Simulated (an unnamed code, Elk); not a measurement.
# GeAs: Fourier components of the all-electron density

```yaml
crystal:
  lattice:
    - [-1.85750, 1.85750, 2.91600]
    - [1.85750, -1.85750, 2.91600]
    - [1.85750, 1.85750, -2.91600]
  atoms:
    - { symbol: Ge, position: [0.00000, 0.00000, 0.00000] }
    - { symbol: As, position: [0.41400, 0.41400, 0.00000] }
```

Atoms are numbered in the order listed.

The cell comes from COD entry 1528444, which wasn't checked; take it as a given geometry.

The calculation used Elk 11.2.3 with local patches, DFT, PBE, all-electron APW+lo, Dirac cores, scalar-relativistic bands.

Settings: a Γ-centred 12×12×12 k mesh, Fermi–Dirac smearing of 0.0272 eV, R·Kmax = 8 on the mean sphere radius, lmax = 10, no spin polarisation; the unnamed code's LAPW agrees with Elk's plain run of this crystal in finding no gap (where the two part, Elk's levels and gaps are left out).

|F| is in electrons for the cell listed above (2 atoms), for atoms at rest (no thermal factor, no anomalous dispersion); h k l refer to that cell's reciprocal vectors, one member of each set of equal d and |F|.

```csv
h k l,count,d (Å),sin θ/λ (1/Å),F modulus (e)
1 0 -1,8,3.1333,0.160,14.74
1 1 -1,2,2.9160,0.171,?
1 -1 0,4,2.6269,0.190,52.60
2 0 -1,8,1.9517,0.256,?
1 -1 1,4,1.8575,0.269,46.67
2 1 -2,8,1.7224,0.290,32.73
1 0 -2,16,1.5978,0.313,11.79
0 2 0,8,1.5666,0.319,37.19
2 2 -2,2,1.4580,0.343,19.98
2 -2 0,4,1.3135,0.381,39.87
2 2 -1,8,1.2748,0.392,18.45
3 0 -2,16,1.2630,0.396,?
```

Q: Fill in the row 3 0 -2.

A: |F| = 28.18 e.

Q: Fill in the row 2 0 -1.

A: |F| = 40.78 e.

Q: Fill in the row 1 1 -1.

A: |F| = 46.47 e.

Q: What is F(000)?

A: The number of electrons in the cell, 65.

Wall-clock with 2 atoms in the input: unnamed code, 2.6 min, on one thread of Arm Neoverse V1. The hosts were shared with other jobs. The unnamed code was a development build.
